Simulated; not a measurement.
**Bands of TiNi**

```yaml
crystal:
  lattice:
    - [2.79989, 0.00000, 0.00000]
    - [-0.00131, 4.17109, 0.00000]
    - [-0.45186, -0.00906, 4.64906]
  atoms:
    - { symbol: Ti, position: [0.43539, 0.25045, 0.71168] }
    - { symbol: Ti, position: [0.56461, 0.74955, 0.28832] }
    - { symbol: Ni, position: [0.97904, 0.75054, 0.82195] }
    - { symbol: Ni, position: [0.02096, 0.24946, 0.17805] }
```

Atoms are numbered in the order listed.

The cell is the one relaxed in the Materials Project (mp-1179013), not relaxed further here; entries there can be hypothetical.

Spin polarisation is left out, and whether a magnetic state lies lower isn't shown here.

Level of theory: DFT, r2SCAN, all-electron LAPW, scalar-relativistic.

Settings: a Γ-centred 12×8×7 k mesh, Fermi–Dirac smearing of 0.05 eV, basis error target 0.5 meV/atom, no spin polarisation.

Points in fractions of the reciprocal vectors of this cell: Γ (0, 0, 0), X (0, -0.5, 0), Y (-0.5, 0, 0), Z (0, 0, -0.5), R2 (0.5, 0.5, -0.5), T2 (0.5, 0, -0.5), U2 (0, 0.5, -0.5). The path joins them by straight lines in the order Γ–X–Y–Γ–Z–R2–Γ–T2–U2; legs that retrace an earlier one aren't tabulated. Energies are in eV from the Fermi level.

Q: Is there a gap?

A: none: bands cross the Fermi level, a metal.

Q: List the levels between -20 and 2 eV at the symmetry points.

A: 
Γ: -8.14, -4.41, -3.90, -3.77, -3.69, -2.43, -2.28, -2.16, -1.89, -1.68, -1.58, -1.44, -0.73, 0.20, 0.20, 0.36, 0.88
X: -5.87, -5.87, -3.76 (×2), -2.89 (×2), -2.18, -2.17, -2.03, -2.02, -1.69 (×2), -0.67 (×2), 0.60 (×2), 0.94, 0.96
Y: -4.22, -3.46, -3.32, -3.20, -3.08, -2.94, -2.89, -2.34, -2.24, -2.14, -1.81, -1.34, -1.11, -0.85, 0.06, 0.29, 0.76, 1.22
Z: -6.57, -5.89, -3.62, -3.51, -3.18, -2.75, -2.46, -2.37, -1.97, -1.93, -1.78, -1.71, -0.98, 0.11, 0.12, 0.17, 0.51, 1.37
R2: -4.42, -4.41, -3.90, -3.90, -2.85, -2.84, -2.78, -2.77, -1.48, -1.47, -0.50 (×2), 0.27, 0.29, 0.52, 0.54, 1.02, 1.03
T2: -4.24, -3.78, -3.59, -3.43, -3.41, -3.01, -2.56, -2.52, -2.25, -1.87, -1.63, -1.03, -0.68, -0.26, -0.22, 0.60, 1.24
U2: -4.87, -4.86, -3.96, -3.96, -2.84, -2.84, -2.54, -2.53, -2.08 (×2), -1.64 (×2), -1.30 (×2), -0.15 (×2), 1.15, 1.17, 1.82 (×2)

Run time: the run behind this (4 atoms in its input) needed 7.2 min (wall time) on one thread of Arm Neoverse V2, with a peak memory of 2.7 GiB. The command was `dft run input.yaml --threads 1 --pin off --max-ram 4096MiB --backend cpu --events-out ev --progress --plain --runs-dir out`. The host was shared, so the time is rough. The program was a development build.
